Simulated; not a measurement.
The system is CaSi2.

```xyz
3
Lattice="1.9191 1.1080 5.2785 -1.9191 1.1080 5.2785 0.0000 -2.2160 5.2785" Properties=species:S:1:pos:R:3 pbc="T T T"
Ca    0.0000    0.0000    0.0000
Si    0.0000    0.0000    3.1171
Si    0.0000    0.0000   12.7185
```

The cell is a database's computed one.

A run of the program on this cell left the log below. Logs are shortened: lines on timing, memory, paths and dates and some standing lists are left out, and cuts for length are marked.

```text
Warning: RAYON_NUM_THREADS=2 ignored (pool sized by the plan → 2); use --threads N
basis.fft_grid_basis auto: the FFT boxes are laid along the combinations [[1, 0, -1], [0, 1, -1], [0, 0, 1]] of the cell's own vectors, 3.838, 3.838 and 5.725 Å long. The dense box has 27×27×40 points. Along the cell's own vectors, as sized, it would have 40×40×40, 2.19 times as many. Of the 12 symmetry operations that the crystal satisfies within crystal.symmetry.tolerance (time reversal apart; of a slab, those that keep its plane) the dense box along the cell's own vectors carries 12, and the one as laid loses 8 of those. basis.fft_grid_basis: typed keeps the cell's own vectors: state it where this run's energies or levels are differenced outside the engine with another run's, or held beside a run that keeps those vectors.
Engine: dft, x86_64-unknown-linux-gnu
Pseudopotentials: kind: paw
Pseudopotential: Ca, paw, valence charge 10, recommended cutoff 420 eV (normal), Ca.paw
Pseudopotential: Si, paw, valence charge 4, recommended cutoff 420 eV (normal), Si.paw
Functional definition: PBE
  parameter kappa = 0.804
  parameter beta = 0.06672455060314922
  exchange = pbe_x(kappa = kappa, mu = beta*pi^2/3)
  correlation = pbe_c(beta = beta)
Crystal: 3 atoms, lattice volume = 67.346 Å³
Basis set: ecut = 420 eV, 1325 PW (Γ), FFT grids on a1−a3, a2−a3, a3, exchange–correlation on 54×54×80 points (8 copies of the dense FFT grid, shifted against one another)
Bands: 13, of which v1, the nominal top of the filled ones, is band 9 counted from 1 (8 counted from 0)
Symmetry: 12 space group operations
Space group: R-3m (ITA 166), of the structure as read, at distance tolerance 4.1e-5 Å
k-points: 65 of 512
Non-local potential: Ca, projectors of the file, l = 0: 3, l = 1: 2, l = 2: 2
Non-local potential: Si, projectors of the file, l = 0: 2, l = 1: 2, l = 2: 2
PAW form: soft (Blöchl's): semilocal exchange-correlation on the pseudo side does not see the compensation charge
PAW one-centre angular grid: Ca, 110 points (default); XC on 64 Gauss nodes
PAW one-centre angular grid: Si, 110 points (default); XC on 64 Gauss nodes
Initial density: superposition of atomic densities (neutral atoms: chi_scale 0, normalization atom), corrected by the library's trained network
Initial wavefunctions: pseudopotential atomic-orbital guess
Functional: x = pbe(κ = 0.804, μ = 0.2195149727645171), c = pbe(β = 0.06672455060314922)
SCF iter   1: F=—  HF=-3089.628275 eV  |F-HF|=—  |Δ(HF+E_count)|=         —  Δρ=1.82e-3  dr2=4.79e-3  ethr=1.77e-3  ⟨swp⟩=7.9  Hψ=6376  notcnv=0
preconditioner: auto → none  [insulator: Δε(μ)=0.053 eV  Ē_g=6.890 eV  σ=0.024 eV  W_gap=0.57  n_scr=14 (ndim 8)  ℏωp=14.3 eV  f_vac=0.000  D(μ)=1.27/eV (n_scr^D=2)  ε∞_Penn≈5.3]
SCF iter   2: F=—  HF=-3089.628256 eV  |F-HF|=—  |Δ(HF+E_count)|=   1.89e-5  Δρ=1.01e-3  dr2=1.25e-3  ethr=2.66e-5  ⟨swp⟩=2.4  Hψ=1857  notcnv=0  defer=3
SCF iter   3: F=—  HF=-3089.628060 eV  |F-HF|=—  |Δ(HF+E_count)|=   1.96e-4  Δρ=4.97e-4  dr2=1.57e-4  ethr=6.95e-6  ⟨swp⟩=2.2  Hψ=1367  notcnv=0  defer=3
SCF iter   4: F=—  HF=-3089.628143 eV  |F-HF|=—  |Δ(HF+E_count)|=   8.31e-5  Δρ=1.08e-4  dr2=1.08e-5  ethr=8.75e-7  ⟨swp⟩=2.5  Hψ=1100  notcnv=0  defer=3
SCF iter   5: F=—  HF=-3089.628140 eV  |F-HF|=—  |Δ(HF+E_count)|=   2.86e-6  Δρ=1.75e-5  dr2=2.53e-7  ethr=5.99e-8  ⟨swp⟩=2.1  Hψ=1069  notcnv=0  defer=3
SCF iter   6: F=-3089.628140 eV  HF=-3089.628140 eV  |F-HF|=6.41e-9  |Δ(HF+E_count)|=   2.51e-7  Δρ=3.09e-6  dr2=1.15e-8  ethr=5.56e-10  ⟨swp⟩=5.7  Hψ=4096  notcnv=0
SCF 1 converged in 6 iterations: F = -3089.628140 eV  dr2 = 1.15e-8
  greatest PAW one-centre occupation: 0.995 electrons in one spin orbital (limit 2), on the Ca atom at site 0 (counted from 0), in its partial waves of l = 0
SCF converged after 6 iterations
Free energy (F): -3089.628140 eV
Harris-Foulkes:  -3089.628140 eV  (|F-HF|=6.41e-9)
Internal energy: -3089.627817 eV  (E = F + TS)
E sigma→0 (E₀):  -3089.627979 eV
Entropy (-TS):   -0.000323 eV (-0.108 meV/atom)
Fermi energy:    7.370700 eV
--- Per-component energies (eV) ---
  E_band       = -127.754130
  E_kinetic    = 358.847555
  E_local      = -839.742595  (includes V_loc(G=0)·N_el)
  E_nonlocal   = 115.292282
  E_hartree    = 286.169486
  E_xc         = -247.991652
  E_vxc        = -265.203304  (∫ρ·V_xc dr)
  E_paw        = -1883.706072  (= ΣΔE_a)
  E_vpaw       = -69.284606  (= ΣTr[D̂ρ^β])
  E_aug_tail   = 0.000007  (compensation charges beyond the density's cutoff)
  E_ewald      = -878.496827
  E_smearing   = -0.000323  (= −TS)
  E_closure    = -0.000000  (closes the sum)
  Σ components = -3089.628140   (vs F -3089.628140, Δ=0.00e0)
--- Forces (eV/Å), atoms counted from 1 ---
  atom   1  Ca    -0.00000000    -0.00000000    -0.00000000
  atom   2  Si     0.00000000     0.00000000     0.12635587
  atom   3  Si     0.00000000    -0.00000000    -0.12635587
  max |Σ_I F_I| component: 4.63e-18 eV/Å
--- Stress (GPa, compression-positive) ---
        0.371477      -0.000000      -0.000000
       -0.000000       0.371477       0.000000
       -0.000000       0.000000       0.355109
  P = ⅓ Tr σ = 0.3660 GPa (3.660 kbar)
--- Band table (eV; the first three rows and the last of 65) ---
  k-point 0: bands = ["-33.7028", "-14.7447", "-14.6912", "-14.6912", "-3.8725", "3.0753", "4.9801", "6.3429", "6.3429", "9.2625", "10.2839", "10.2839", "10.2872"]
  k-point 1: bands = ["-33.7009", "-14.7411", "-14.7129", "-14.6962", "-3.6778", "3.0357", "5.2090", "5.2927", "6.0365", "9.4994", "9.8766", "10.0949", "10.7324"]
  k-point 2: bands = ["-33.6964", "-14.7647", "-14.7323", "-14.7081", "-3.1115", "2.4953", "4.1795", "5.4738", "5.8037", "8.4992", "9.1251", "10.4205", "10.4976"]
  k-point 64: bands = ["-33.7027", "-14.7570", "-14.6914", "-14.6914", "-3.5820", "1.4979", "6.6630", "6.6630", "7.7716", "8.7915", "9.0709", "9.0709", "9.9982"]
```

Q: What input gives this log?

A: Single point with PBE, no spin polarisation. The files as run (others can give the same):

input.yaml
```yaml
crystal:
  lattice:
    - [1.9191307342, 1.108010646, 5.2785132902]
    - [-1.9191307342, 1.108010646, 5.2785132902]
    - [0.0, -2.216021292, 5.2785132902]
  atoms:
    - { symbol: Ca, position: [0.0, 0.0, 0.0] }
    - { symbol: Si, position: [0.19683955, 0.19683955, 0.19683955] }
    - { symbol: Si, position: [0.80316045, 0.80316045, 0.80316045] }
hamiltonian:
  xc: pbe
  pseudopotentials: { kind: paw }
kpoints:
  mp_grid: { grid: [8, 8, 8] }
scf:
  occupations: { method: gaussian, width: 0.024 }
output:
  forces: true
  stress: true
  eigenvalues: true
```

Potentials or basis: built-in PAW.
Command:
```console
$ dft run input.yaml --threads 2 --pin off --max-ram 5632MiB --backend cpu --events-out ev --progress --plain --runs-dir out
```

Timing: the PBE single point behind this (3 atoms in its input) took 1.7 s (wall time) on 2 threads of Intel Xeon Platinum 8259CL (Skylake/Cascade Lake), with a peak memory of 0.4 GiB. The host was shared with other jobs. The program was a development build.
